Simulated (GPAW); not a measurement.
Crystal: CaS (Oldhamite).

```
Ca S
1.0
     0.00000    2.84300    2.84300
     2.84300    0.00000    2.84300
     2.84300    2.84300    0.00000
Ca S
1 1
Direct
  0.00000 0.00000 0.00000
  0.50000 0.50000 0.50000
```

* Program: GPAW 26.7.0
* Task: single point
* Functional: PBE
* Potentials or basis: GPAW PAW data sets (gpaw-data 1.2.1)
* Cutoff: 600 eV
* Basis: pw
* k mesh: 8 × 8 × 8
* Occupations: fermi-dirac, width 0.05 eV
* Spin: no spin polarisation

On this cell: pressure 1.0 GPa; largest force zero by symmetry; band gap on the k mesh 2.37 eV, indirect (least direct gap 3.18 eV).

The same run follows on a disturbed copy (atoms moved at random, drawn with an rms of 0.05 Å):

```xyz
2
Lattice="0.0000 2.8430 2.8430 2.8430 0.0000 2.8430 2.8430 2.8430 0.0000" Properties=species:S:1:pos:R:3 pbc="T T T"
Ca    0.0065   -0.0216   -0.0003
S     2.8451    2.8682    2.8768
```

Question: What does the disturbed cell give?

Answer: The energy moves by +2.8 meV/atom; pressure 1.1 GPa; largest force 0.192 eV/Å; band gap on the k mesh 2.39 eV, indirect (least direct gap 3.19 eV).

Forces in eV/Å, atoms in the order of the input:
```
Ca  -0.014  0.155  0.112
S    0.014 -0.155 -0.112
```

Stress tensor (GPa, compression positive):
```
 1.01  0.00  0.00
 0.00  1.18 -0.03
 0.00 -0.03  1.10
```

A k mesh can miss the band edges.

Cost: of two timed runs behind this (PBE single point; inputs of 2 atoms), the shorter took 17 s of wall time and the longer 2.1 min, on one thread of Arm Neoverse V1. The hosts were shared with other jobs, which can slow a run.
